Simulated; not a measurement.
HgSe, DFT, PBE, all-electron PAW with datasets made for the crystal, scalar-relativistic, run on 1 thread of Arm Neoverse V1 on a shared host.

The cell is COD entry 1538962, as deposited and not checked against the literature; nothing was relaxed. The listed cell was then made from it by scaling, straining or moving an atom.

Command: `dft run input.yaml --threads 1 --pin off --max-ram 3072MiB --backend cpu --events-out ev --progress --plain --runs-dir out`

```yaml
crystal:
  lattice:
    - [0.03036, 3.05118, 3.05118]
    - [3.05118, 0.03036, 3.05118]
    - [3.05118, 3.05118, 0.03036]
  atoms:
    - { symbol: Hg, position: [0.0, 0.0, 0.0] }
    - { symbol: Se, position: [0.75, 0.75, 0.75] }
kpoints:
  mp_grid: { grid: [8, 8, 8] }
scf:
  occupations: { method: fermi_dirac, width: 0.01 }
hamiltonian:
  xc: pbe
  pseudopotentials: { kind: all_electron, datasets: crystal }
output:
  forces: true
  stress: true
  eigenvalues: true
  efg: { contact_densities: true }
```

Problem. How large is the problem that the program sets up?

Solution. 65 irreducible k-points, 489 plane waves at Γ, 13 bands.

Problem. About how long does it take, and how much memory does it use?

Solution. 18 s of wall time for 9 SCF iterations, with a peak of 0.61 GiB. Times on shared machines scatter by tens of per cent.

Problem. And the same cell and mesh by PAW (frozen-core files), asked for forces, stress, eigenvalues, efg, on the same hardware?

Solution. 9.2 s, peak memory 0.44 GiB.
